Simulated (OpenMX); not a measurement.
# Au in OpenMX: reference runs

Aim: a first look at Au with PBE, on the cell as given.

Everything below comes from runs of OpenMX 3.8.5. Logs are shortened: lines on timing, memory, paths and dates and some standing lists are left out, and cuts for length are marked.

## Step 1: The cell of the first run

The cell holds a slab with vacuum, 6 atoms: a = 2.893 Å, b = 2.893 Å, c = 25.227 Å, α = 90.00°, β = 90.00°, γ = 90.00°.

## Step 2: Single point, PBE (the (1 0 0) slab of Au, cut from the database cell, not relaxed)

File Au.dat:

```
System.CurrrentDirectory             ./
System.Name                          Au
DATA.PATH                            ./DFT_DATA13
level.of.stdout                      1
level.of.fileout                     1
Species.Number                       2
<Definition.of.Atomic.Species
  Au  Au7.0-s3p2d2f1         Au_PBE13
  E   H7.0-s2p1              E
Definition.of.Atomic.Species>

Atoms.Number                         8
Atoms.SpeciesAndCoordinates.Unit     FRAC
<Atoms.SpeciesAndCoordinates
    1  Au    0.5000000000    0.5000000000    0.2972946190   8.500  8.500
    2  Au    0.0000000000    0.0000000000    0.3783767714   8.500  8.500
    3  Au    0.5000000000    0.5000000000    0.4594589238   8.500  8.500
    4  Au    0.0000000000    0.0000000000    0.5405410762   8.500  8.500
    5  Au    0.5000000000    0.5000000000    0.6216232286   8.500  8.500
    6  Au    0.0000000000    0.0000000000    0.7027053810   8.500  8.500
    7  E     0.0000000000    0.0000000000    0.7899118026   0.000  0.000
    8  E     0.5000000000    0.5000000000    0.2100881974   0.000  0.000
Atoms.SpeciesAndCoordinates>

Atoms.UnitVectors.Unit               Ang
<Atoms.UnitVectors
     2.8927738418   -0.0000000000    0.0000000000
    -0.0000000000    2.8927738418    0.0000000000
     0.0000000000    0.0000000000   25.2275000000
Atoms.UnitVectors>

scf.XcType                           GGA-PBE
scf.SpinPolarization                 off
scf.ElectronicTemperature            580.226
scf.energycutoff                     400.0
scf.maxIter                          100
scf.EigenvalueSolver                 band
scf.Kgrid                            9 9 1
scf.Mixing.Type                      rmm-diisk
scf.Init.Mixing.Weight               0.05
scf.Min.Mixing.Weight                0.001
scf.Max.Mixing.Weight                0.3
scf.Mixing.History                   25
scf.Mixing.StartPulay                8
scf.criterion                        1.0e-8
MD.Type                              nomd
```

Potentials or basis: OpenMX 2013 PBE set, Au7.0-s3p2d2f1, grid cutoff 400 Ry.

Command:

```bash
> openmx Au.dat -nt 1 > Au.std
```

Au.out:

```text
Required cutoff energy (Ryd) for 3D-grids = 400.0000
      Used cutoff energy (Ryd) for 3D-grids = 404.5845, 404.5845, 390.8374
  Num. of grids of a-, b-, and c-axes = 35, 35, 300

  Num.Grid1.    35
  Num.Grid2.    35
  Num.Grid3.   300

  Cell_Volume =   1424.622127119755 (Bohr^3)
  GridVol     =      0.003876522795 (Bohr^3)
  Cell vectors (bohr) of the grid cell (gtv)
    gtv_a =  0.156187140227, -0.000000000000,  0.000000000000
    gtv_b = -0.000000000000,  0.156187140227,  0.000000000000
    gtv_c =  0.000000000000,  0.000000000000,  0.158910207923
    |gtv_a| =  0.156187140227
    |gtv_b| =  0.156187140227
    |gtv_c| =  0.158910207923

***********************************************************

***********************************************************
                  SCF history at MD= 1
***********************************************************

   SCF=   1  NormRD=  1.000000000000  Uele= -96.756391358628
   SCF=   2  NormRD=  2.144905486048  Uele= -97.970778456501
   SCF=   3  NormRD=  2.119349908283  Uele= -98.013055911027
   SCF=   4  NormRD=  1.304745432451  Uele= -99.415059448819
   SCF=   5  NormRD=  0.859237238661  Uele= -100.164660345029
   SCF=   6  NormRD=  0.591973840101  Uele= -100.593509816445
   SCF=   7  NormRD=  0.419820918872  Uele= -100.850882381166
   SCF=   8  NormRD=  0.303066595004  Uele= -101.012968528680
   SCF=   9  NormRD=  0.097181171030  Uele= -101.614203205708
   SCF=  10  NormRD=  0.295355620371  Uele= -101.295818452349
[... 5 lines left out ...]
   SCF=  16  NormRD=  0.000263885352  Uele= -101.679002653382
   SCF=  17  NormRD=  0.000198290682  Uele= -101.679063112123
   SCF=  18  NormRD=  0.000029213996  Uele= -101.679142203978
   SCF=  19  NormRD=  0.000007449730  Uele= -101.679136644189
   SCF=  20  NormRD=  0.000008040619  Uele= -101.679137196458
   SCF=  21  NormRD=  0.000001633375  Uele= -101.679138637452
   SCF=  22  NormRD=  0.000000414834  Uele= -101.679139189743
   SCF=  23  NormRD=  0.000000037618  Uele= -101.679138601466
   SCF=  24  NormRD=  0.000000028976  Uele= -101.679138572323
   SCF=  25  NormRD=  0.000000001482  Uele= -101.679138564670

***********************************************************
        Total energy (Hartree) at MD = 1
***********************************************************

  Uele.       -101.679138564670

  Ukin.        236.757831784629
  UH0.       -6941.850090530972
  UH1.           0.044471284534
  Una.        -175.271359365820
  Unl.         -67.935490536868
  Uxc0.        -46.869991976272
  Uxc1.        -46.869991976272
  Ucore.      6408.602140102811
  Uhub.          0.000000000000
  Ucs.           0.000000000000
  Uzs.           0.000000000000
  Uzo.           0.000000000000
  Uef.           0.000000000000
  UvdW           0.000000000000
  Utot.       -633.392481214230

  Note:
[... 19 lines left out ...]
  (see also PRB 72, 045121(2005) for the energy contributions)

  Chemical potential (Hartree)      -0.171053676521

***********************************************************
           Eigenvalues (Hartree) of SCF KS-eq.
***********************************************************

   Chemical Potential (Hatree) =  -0.17105367652103
   Number of States            = 101.99999999999997
   Eigenvalues
              Up-spin           Down-spin

   kloop=0
   k1=  -0.44444 k2=  -0.44445 k3=   0.00000

    1   -2.26247016685101  -2.26247016685101
    2   -2.26246804625128  -2.26246804625128
    3   -2.26062464962282  -2.26062464962282
    4   -2.26037563714208  -2.26037563714208
    5   -2.25957579147784  -2.25957579147784
    6   -2.25921324100946  -2.25921324100946
[... 51 lines left out ...]
   58    0.07592253286762   0.07592253286762
   59    0.07801534071072   0.07801534071072
   [... 107 higher levels ...]

   kloop=1
   k1=  -0.44444 k2=  -0.33333 k3=   0.00000

    1   -2.26215454057082  -2.26215454057082
    2   -2.26214091401202  -2.26214091401202
    3   -2.26060064944048  -2.26060064944048
    4   -2.26021922117884  -2.26021922117884
    5   -2.25944673304335  -2.25944673304335
    6   -2.25885919454060  -2.25885919454060
[... 51 lines left out ...]
   58    0.04799742950435   0.04799742950435
   59    0.08631649580630   0.08631649580630
   [... 107 higher levels ...]

   [... 38 further k-points ...]

   kloop=40
   k1=   0.00000 k2=  -0.00000 k3=   0.00000

    1   -2.26267712141378  -2.26267712141378
    2   -2.25949131644147  -2.25949131644147
    3   -2.25830768155438  -2.25830768155438
    4   -2.25830757954391  -2.25830757954391
    5   -2.25665028409140  -2.25665028409140
    6   -2.25665018093266  -2.25665018093266
[... 51 lines left out ...]
   58    0.15743317816773   0.15743317816773
   59    0.22686528200080   0.22686528200080
   [... 107 higher levels ...]

***********************************************************
                   Mulliken populations
***********************************************************

  Total spin moment (muB)   0.000000000

                    Up spin      Down spin     Sum           Diff
      1   Au      8.494066677  8.494066677  16.988133353   0.000000000
      2   Au      8.493003969  8.493003969  16.986007938   0.000000000
      3   Au      8.498820192  8.498820192  16.997640383   0.000000000
      4   Au      8.498945572  8.498945572  16.997891144   0.000000000
      5   Au      8.492864801  8.492864801  16.985729601   0.000000000
      6   Au      8.494136431  8.494136431  16.988272863   0.000000000
      7    E      0.014081331  0.014081331   0.028162661   0.000000000
      8    E      0.014081028  0.014081028   0.028162056   0.000000000

 Sum of MulP: up   =    51.00000 down          =    51.00000
              total=   102.00000 ideal(neutral)=   102.00000

  Decomposed Mulliken populations

    1   Au          Up spin      Down spin     Sum           Diff
            multiple
  s           0    0.422972088  0.422972088   0.845944175   0.000000000
   sum over m      0.422972088  0.422972088   0.845944175   0.000000000
  s           1   -0.002689846 -0.002689846  -0.005379691   0.000000000
   sum over m     -0.002689846 -0.002689846  -0.005379691   0.000000000
  s           2    0.000857253  0.000857253   0.001714506   0.000000000
   sum over m      0.000857253  0.000857253   0.001714506   0.000000000
   sum over m+mul  0.421139495  0.421139495   0.842278990   0.000000000
  px          0    0.991684294  0.991684294   1.983368589   0.000000000
  py          0    0.991684309  0.991684309   1.983368618   0.000000000
  pz          0    0.992868825  0.992868825   1.985737650   0.000000000
   sum over m      2.976237428  2.976237428   5.952474857   0.000000000
  px          1    0.099979801  0.099979801   0.199959602   0.000000000
  py          1    0.099980248  0.099980248   0.199960497   0.000000000
  pz          1    0.057424601  0.057424601   0.114849202   0.000000000
   sum over m      0.257384651  0.257384651   0.514769301   0.000000000
   sum over m+mul  3.233622079  3.233622079   6.467244158   0.000000000
  d3z^2-r^2   0    0.972680174  0.972680174   1.945360348   0.000000000
  dx^2-y^2    0    0.932896692  0.932896692   1.865793385   0.000000000
  dxy         0    0.969059570  0.969059570   1.938119140   0.000000000
  dxz         0    0.960675474  0.960675474   1.921350948   0.000000000
  dyz         0    0.960675422  0.960675422   1.921350844   0.000000000
   sum over m      4.795987332  4.795987332   9.591974664   0.000000000
  d3z^2-r^2   1    0.000609479  0.000609479   0.001218957   0.000000000
  dx^2-y^2    1    0.002554171  0.002554171   0.005108341   0.000000000
  dxy         1    0.004714455  0.004714455   0.009428909   0.000000000
  dxz         1    0.000388057  0.000388057   0.000776114   0.000000000
  dyz         1    0.000388040  0.000388040   0.000776081   0.000000000
   sum over m      0.008654201  0.008654201   0.017308402   0.000000000
   sum over m+mul  4.804641533  4.804641533   9.609283066   0.000000000
  f5z^2-3r^2  0    0.005124742  0.005124742   0.010249483   0.000000000
  f5xz^2-xr^2 0    0.003853610  0.003853610   0.007707220   0.000000000
  f5yz^2-yr^2 0    0.003853618  0.003853618   0.007707235   0.000000000
  fzx^2-zy^2  0    0.006895005  0.006895005   0.013790009   0.000000000
  fxyz        0    0.002960411  0.002960411   0.005920822   0.000000000
  fx^3-3*xy^2 0    0.005988088  0.005988088   0.011976177   0.000000000
  f3yx^2-y^3  0    0.005988096  0.005988096   0.011976193   0.000000000
   sum over m      0.034663570  0.034663570   0.069327139   0.000000000
   sum over m+mul  0.034663570  0.034663570   0.069327139   0.000000000
[... 206 lines left out ...]
    7    E          Up spin      Down spin     Sum           Diff
            multiple
  s           0    0.007598245  0.007598245   0.015196489   0.000000000
   sum over m      0.007598245  0.007598245   0.015196489   0.000000000
  s           1    0.004574164  0.004574164   0.009148329   0.000000000
   sum over m      0.004574164  0.004574164   0.009148329   0.000000000
   sum over m+mul  0.012172409  0.012172409   0.024344818   0.000000000
  px          0    0.001734163  0.001734163   0.003468326   0.000000000
  py          0    0.001734174  0.001734174   0.003468347   0.000000000
  pz          0   -0.001559415 -0.001559415  -0.003118830   0.000000000
   sum over m      0.001908922  0.001908922   0.003817843   0.000000000
   sum over m+mul  0.001908922  0.001908922   0.003817843   0.000000000

    8    E          Up spin      Down spin     Sum           Diff
            multiple
  s           0    0.007599066  0.007599066   0.015198131   0.000000000
   sum over m      0.007599066  0.007599066   0.015198131   0.000000000
  s           1    0.004574107  0.004574107   0.009148215   0.000000000
   sum over m      0.004574107  0.004574107   0.009148215   0.000000000
   sum over m+mul  0.012173173  0.012173173   0.024346346   0.000000000
  px          0    0.001733598  0.001733598   0.003467195   0.000000000
  py          0    0.001733608  0.001733608   0.003467217   0.000000000
  pz          0   -0.001559351 -0.001559351  -0.003118702   0.000000000
   sum over m      0.001907855  0.001907855   0.003815710   0.000000000
   sum over m+mul  0.001907855  0.001907855   0.003815710   0.000000000

***********************************************************
       xyz-coordinates (Ang) and forces (Hartree/Bohr)
***********************************************************

<coordinates.forces
  8
    1    Au     1.44639   1.44639   7.50000  -0.000000000027  0.000000000000 -0.006792750413
    2    Au     0.00000   0.00000   9.54550  -0.000000000003  0.000000000000 -0.001921454713
    3    Au     1.44639   1.44639  11.59100   0.000000000002 -0.000000000000 -0.000037032934
    4    Au     0.00000   0.00000  13.63650   0.000000000003 -0.000000000000  0.000046753388
    5    Au     1.44639   1.44639  15.68200  -0.000000000004 -0.000000000000  0.001910279502
    6    Au     0.00000   0.00000  17.72750  -0.000000000027 -0.000000000000  0.006895869525
    7     E     0.00000   0.00000  19.92750   0.000000000026  0.000000000000 -0.000160439713
    8     E     1.44639   1.44639   5.30000   0.000000000026 -0.000000000000  0.000160601351
coordinates.forces>

***********************************************************
       Fractional coordinates of the final structure
***********************************************************

     1     Au     0.50000000000000   0.50000000000000   0.29729461900000
     2     Au     0.00000000000000   0.00000000000000   0.37837677140000
     3     Au     0.50000000000000   0.50000000000000   0.45945892380000
     4     Au     0.00000000000000   0.00000000000000   0.54054107620000
     5     Au     0.50000000000000   0.50000000000000   0.62162322860000
     6     Au     0.00000000000000   0.00000000000000   0.70270538100000
     7      E     0.00000000000000   0.00000000000000   0.78991180260000
     8      E     0.50000000000000   0.50000000000000   0.21008819740000
```

Wall time 6.9 min (1 thread of Arm Neoverse V2, shared host); peak memory 2 GiB.

Results:

| Property | Result |
| --- | --- |
| Free energy | -17235.5003 eV |
| Largest force | 0.355 eV/Å |
| Band gap on the k mesh | none (metal or under the smearing width) |
| Work function | 5.12 eV |

Forces in eV/Å, atoms in the order of the input:
```
Au   0.000  0.000 -0.349
Au   0.000  0.000 -0.099
Au   0.000  0.000 -0.002
Au   0.000  0.000  0.002
Au   0.000  0.000  0.098
Au   0.000  0.000  0.355
```

Levels at points of the mesh, in eV from the Fermi level:
| k point | band 50 | band 51 | band 52 | band 53 | band 54 | band 55 |
| --- | --- | --- | --- | --- | --- | --- |
| (0.00, 0.00, 0.00) | -1.76 | -1.73 | -1.57 | -1.57 | 0.39 | 1.43 |

Caveat: the basis of atomic orbitals isn't converged, which shifts pressures, moduli and gaps. The run has no spin-orbit coupling, so splittings on Au are missing.
